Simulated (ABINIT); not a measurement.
# YAs (Fm-3m) in ABINIT: equation of state

How stiff is YAs in PBE, and what volume does it want? The cell is scaled to several volumes.

Program: ABINIT 10.8.3 (patched build). These are calculated values, not measurements. Logs are shortened: lines on timing, memory, paths and dates and some standing lists are left out, and cuts for length are marked. The log counts tension as positive stress, the text compression.

### Step 1. The crystal as given

It takes space group Fm-3m (No. 225, cubic). The conventional cell has a = 5.810 Å, b = 5.810 Å, c = 5.810 Å, α = 90.00°, β = 90.00°, γ = 90.00°. Around Y (site symmetry m-3m) lie 6 As at 2.90 Å. Around As (site symmetry m-3m) lie 6 Y at 2.90 Å.

### Step 2. Equation of state, PBE

Contents of run.abi:

```
ndtset 7
getwfk -1
scalecart1 3*0.9795861087
scalecart2 3*0.9864848297
scalecart3 3*0.9932883884
scalecart4 3*1.0000000000
scalecart5 3*1.0066227096
scalecart6 3*1.0131594038
scalecart7 3*1.0196128224

pp_dirpath "./"
pseudos "Y.GGA_PBE-JTH.xml, As.GGA_PBE-JTH.xml"

acell 7.763543694 7.763543694 7.763543694
rprim
     0.0000000000     0.7071067812     0.7071067812
     0.7071067812     0.0000000000     0.7071067812
     0.7071067812     0.7071067812     0.0000000000
ntypat 2
znucl 39 33
natom 2
typat 1 2
xred
     0.5000000000     0.5000000000     0.5000000000
     0.0000000000     0.0000000000     0.0000000000

ecut 16.0
pawecutdg 32.0

kptopt 1
ngkpt 8 8 8
nshiftk 1
shiftk 0.0 0.0 0.0

ixc 11

nband 17
occopt 3
tsmear 0.05 eV

nstep 100
tolvrs 1.0e-9

iomode 3
prtwf 1
prtden 0
prteig 0
prtebands 0
enunit 1
```

Potentials or basis: JTH PAW PBE v2.0.

Started as:

```
abinit run.abi > log 2>&1
```

run.abo:

```text
.Version 10.8.3 of ABINIT
 DATASET    1 : space group Fm -3 m (#225); Bravais cF (face-center cubic)
================================================================================
 Values of the parameters that define the memory need for DATASET  1.
     intxc =       0    ionmov =       0      iscf =      17    lmnmax =      18
     lnmax =       6     mgfft =      30  mpssoang =       3    mqgrid =    3001
     natom =       2  nloc_mem =       2    nspden =       1   nspinor =       1
    nsppol =       1      nsym =      48    n1xccc =       1    ntypat =       2
    occopt =       3   xclevel =       2
       mpw =         960          nfft =       27000          nkpt =          29
 PAW method is used; the additional fine FFT grid is defined by:
   mgfftf=        40    nfftf =     64000
================================================================================
================================================================================
[... 71 lines left out ...]
 DATASET    7 : space group Fm -3 m (#225); Bravais cF (face-center cubic)
================================================================================
 Values of the parameters that define the memory need for DATASET  7.
     intxc =       0    ionmov =       0      iscf =      17    lmnmax =      18
     lnmax =       6     mgfft =      30  mpssoang =       3    mqgrid =    3001
     natom =       2  nloc_mem =       2    nspden =       1   nspinor =       1
    nsppol =       1      nsym =      48    n1xccc =       1    ntypat =       2
    occopt =       3   xclevel =       2
       mpw =        1084          nfft =       27000          nkpt =          29
 PAW method is used; the additional fine FFT grid is defined by:
   mgfftf=        45    nfftf =     91125
================================================================================
================================================================================

--------------------------------------------------------------------------------
------------- Echo of variables that govern the present computation ------------
--------------------------------------------------------------------------------
 -outvars: echo values of preprocessed input variables --------
            acell      7.7635436940E+00  7.7635436940E+00  7.7635436940E+00 Bohr
              amu      8.89058500E+01  7.49215900E+01
             ecut      1.60000000E+01 Hartree
           enunit           1
           getwfk          -1
              ixc          11
           jdtset        1    2    3    4    5    6    7
         kptrlatt        8    0    0      0    8    0      0    0    8
          kptrlen1     6.08404765E+01
          kptrlen2     6.12689446E+01
          kptrlen3     6.16915024E+01
          kptrlen4     6.21083496E+01
          kptrlen5     6.25196751E+01
          kptrlen6     6.29256584E+01
          kptrlen7     6.33264696E+01
            natom           2
            nband          17
           ndtset           7
            ngfft          30      30      30
          ngfftdg1         40      40      40
          ngfftdg2         40      40      40
          ngfftdg3         40      40      40
          ngfftdg4         40      40      40
          ngfftdg5         40      40      40
          ngfftdg6         45      45      45
          ngfftdg7         45      45      45
             nkpt          29
            nstep         100
             nsym          48
           ntypat           2
           occopt           3
        pawecutdg      3.20000000E+01 Hartree
         pawxcdev           0
           prtden           0
        prtebands           0
           prteig           0
            rprim1     0.0000000000E+00  6.9267198023E-01  6.9267198023E-01
                       6.9267198023E-01  0.0000000000E+00  6.9267198023E-01
                       6.9267198023E-01  6.9267198023E-01  0.0000000000E+00
            rprim2     0.0000000000E+00  6.9755011263E-01  6.9755011263E-01
                       6.9755011263E-01  0.0000000000E+00  6.9755011263E-01
                       6.9755011263E-01  6.9755011263E-01  0.0000000000E+00
            rprim3     0.0000000000E+00  7.0236095512E-01  7.0236095512E-01
                       7.0236095512E-01  0.0000000000E+00  7.0236095512E-01
                       7.0236095512E-01  7.0236095512E-01  0.0000000000E+00
            rprim4     0.0000000000E+00  7.0710678120E-01  7.0710678120E-01
                       7.0710678120E-01  0.0000000000E+00  7.0710678120E-01
                       7.0710678120E-01  7.0710678120E-01  0.0000000000E+00
            rprim5     0.0000000000E+00  7.1178974407E-01  7.1178974407E-01
                       7.1178974407E-01  0.0000000000E+00  7.1178974407E-01
                       7.1178974407E-01  7.1178974407E-01  0.0000000000E+00
            rprim6     0.0000000000E+00  7.1641188486E-01  7.1641188486E-01
                       7.1641188486E-01  0.0000000000E+00  7.1641188486E-01
                       7.1641188486E-01  7.1641188486E-01  0.0000000000E+00
            rprim7     0.0000000000E+00  7.2097514092E-01  7.2097514092E-01
                       7.2097514092E-01  0.0000000000E+00  7.2097514092E-01
                       7.2097514092E-01  7.2097514092E-01  0.0000000000E+00
          spgroup         225
           tolvrs      1.00000000E-09
           tsmear      1.83746611E-03 Hartree
            typat      1  2
           useylm           1
           xangst1     2.8456976439E+00  2.8456976439E+00  2.8456976439E+00
                       0.0000000000E+00  0.0000000000E+00  0.0000000000E+00
           xangst2     2.8657384284E+00  2.8657384284E+00  2.8657384284E+00
                       0.0000000000E+00  0.0000000000E+00  0.0000000000E+00
           xangst3     2.8855027664E+00  2.8855027664E+00  2.8855027664E+00
                       0.0000000000E+00  0.0000000000E+00  0.0000000000E+00
           xangst4     2.9049999981E+00  2.9049999981E+00  2.9049999981E+00
                       0.0000000000E+00  0.0000000000E+00  0.0000000000E+00
           xangst5     2.9242389695E+00  2.9242389695E+00  2.9242389695E+00
                       0.0000000000E+00  0.0000000000E+00  0.0000000000E+00
           xangst6     2.9432280661E+00  2.9432280661E+00  2.9432280661E+00
                       0.0000000000E+00  0.0000000000E+00  0.0000000000E+00
           xangst7     2.9619752471E+00  2.9619752471E+00  2.9619752471E+00
                       0.0000000000E+00  0.0000000000E+00  0.0000000000E+00
            xcart1     5.3775891841E+00  5.3775891841E+00  5.3775891841E+00
                       0.0000000000E+00  0.0000000000E+00  0.0000000000E+00
            xcart2     5.4154607782E+00  5.4154607782E+00  5.4154607782E+00
                       0.0000000000E+00  0.0000000000E+00  0.0000000000E+00
            xcart3     5.4528099641E+00  5.4528099641E+00  5.4528099641E+00
                       0.0000000000E+00  0.0000000000E+00  0.0000000000E+00
            xcart4     5.4896543922E+00  5.4896543922E+00  5.4896543922E+00
                       0.0000000000E+00  0.0000000000E+00  0.0000000000E+00
            xcart5     5.5260107790E+00  5.5260107790E+00  5.5260107790E+00
                       0.0000000000E+00  0.0000000000E+00  0.0000000000E+00
            xcart6     5.5618949710E+00  5.5618949710E+00  5.5618949710E+00
                       0.0000000000E+00  0.0000000000E+00  0.0000000000E+00
            xcart7     5.5973220088E+00  5.5973220088E+00  5.5973220088E+00
                       0.0000000000E+00  0.0000000000E+00  0.0000000000E+00
             xred      5.0000000000E-01  5.0000000000E-01  5.0000000000E-01
                       0.0000000000E+00  0.0000000000E+00  0.0000000000E+00
            znucl       39.00000   33.00000

================================================================================

 chkinp: Checking input parameters for consistency, jdtset=   1.

 chkinp: Checking input parameters for consistency, jdtset=   2.
[... 40 lines left out ...]
 getcut: wavevector=  0.0000  0.0000  0.0000  ngfft=  40  40  40
         ecut(hartree)=     32.000   => boxcut(ratio)=   2.06546

--- Pseudopotential description ------------------------------------------------
- pspini: atom type   1  psp file is ./Y.GGA_PBE-JTH.xml
 Pseudopotential format is: paw10
 basis_size (lnmax)=  6 (lmn_size= 18), orbitals=   0   0   1   1   2   2
 Spheres core radius: rc_sph= 2.22006614
 Shapefunction is BESSEL type: shapef(r,l)=aa(1,l)*jl(q(1,l)*r)+aa(2,l)*jl(q(2,l)*r)
 Radius for shape functions =  1.86063522
 Compensation charge density is not taken into account in XC energy/potential

- pspini: atom type   2  psp file is ./As.GGA_PBE-JTH.xml
 Pseudopotential format is: paw10
 basis_size (lnmax)=  6 (lmn_size= 18), orbitals=   0   0   1   1   2   2
 Spheres core radius: rc_sph= 2.10391912
 Shapefunction is BESSEL type: shapef(r,l)=aa(1,l)*jl(q(1,l)*r)+aa(2,l)*jl(q(2,l)*r)
 Radius for shape functions =  1.70360438
 Compensation charge density is not taken into account in XC energy/potential

   1.00147284E+03                                ecore*ucvol(ha*bohr**3)
--------------------------------------------------------------------------------

[... 1227 lines left out ...]
-Cartesian components of stress tensor (GPa)         [Pressure= -3.5303E+00 GPa]
- sigma(1 1)=  3.53025130E+00  sigma(3 2)=  0.00000000E+00
- sigma(2 2)=  3.53025130E+00  sigma(3 1)=  0.00000000E+00
- sigma(3 3)=  3.53025130E+00  sigma(2 1)=  0.00000000E+00

== END DATASET(S) ==============================================================
================================================================================

 -outvars: echo values of variables after computation  --------
            acell      7.7635436940E+00  7.7635436940E+00  7.7635436940E+00 Bohr
           etotal1    -1.5269518946E+02
           etotal2    -1.5269633265E+02
           etotal3    -1.5269704301E+02
           etotal4    -1.5269735907E+02
           etotal5    -1.5269732228E+02
           etotal6    -1.5269696595E+02
           etotal7    -1.5269631548E+02
            fcart1    -0.0000000000E+00 -0.0000000000E+00 -0.0000000000E+00
                      -0.0000000000E+00 -0.0000000000E+00 -0.0000000000E+00
            fcart2    -0.0000000000E+00 -0.0000000000E+00 -0.0000000000E+00
                      -0.0000000000E+00 -0.0000000000E+00 -0.0000000000E+00
            fcart3    -0.0000000000E+00 -0.0000000000E+00 -0.0000000000E+00
                      -0.0000000000E+00 -0.0000000000E+00 -0.0000000000E+00
            fcart4    -0.0000000000E+00 -0.0000000000E+00 -0.0000000000E+00
                      -0.0000000000E+00 -0.0000000000E+00 -0.0000000000E+00
            fcart5    -0.0000000000E+00 -0.0000000000E+00 -0.0000000000E+00
                      -0.0000000000E+00 -0.0000000000E+00 -0.0000000000E+00
[... 38 lines left out ...]
                       0.0000000000E+00  0.0000000000E+00  0.0000000000E+00
           xangst1     2.8456976439E+00  2.8456976439E+00  2.8456976439E+00
                       0.0000000000E+00  0.0000000000E+00  0.0000000000E+00
           xangst2     2.8657384284E+00  2.8657384284E+00  2.8657384284E+00
                       0.0000000000E+00  0.0000000000E+00  0.0000000000E+00
           xangst3     2.8855027664E+00  2.8855027664E+00  2.8855027664E+00
                       0.0000000000E+00  0.0000000000E+00  0.0000000000E+00
           xangst4     2.9049999981E+00  2.9049999981E+00  2.9049999981E+00
                       0.0000000000E+00  0.0000000000E+00  0.0000000000E+00
           xangst5     2.9242389695E+00  2.9242389695E+00  2.9242389695E+00
                       0.0000000000E+00  0.0000000000E+00  0.0000000000E+00
           xangst6     2.9432280661E+00  2.9432280661E+00  2.9432280661E+00
                       0.0000000000E+00  0.0000000000E+00  0.0000000000E+00
           xangst7     2.9619752471E+00  2.9619752471E+00  2.9619752471E+00
                       0.0000000000E+00  0.0000000000E+00  0.0000000000E+00
             xred      5.0000000000E-01  5.0000000000E-01  5.0000000000E-01
                       0.0000000000E+00  0.0000000000E+00  0.0000000000E+00
 Calculation completed.
```

Run time: 1.8 min. Hardware: 1 thread of Arm Neoverse V1, shared host; peak memory 0.15 GiB.

Results:

* Equilibrium volume: 24.70 Å³/atom
* Bulk modulus: 76 GPa
* Pressure derivative of the bulk modulus: 4.0

Energy against volume, from the lowest point:
| volume (Å³/atom) | energy (meV/atom) |
| --- | --- |
| 23.044 | 29.52 |
| 23.535 | 13.97 |
| 24.025 | 4.30 |
| 24.515 | 0.00 |
| 25.006 | 0.50 |
| 25.496 | 5.35 |
| 25.986 | 14.20 |

Caveat: pressures at fixed basis lie under the slope of the energies. Zero-point motion and thermal expansion aren't in these numbers.
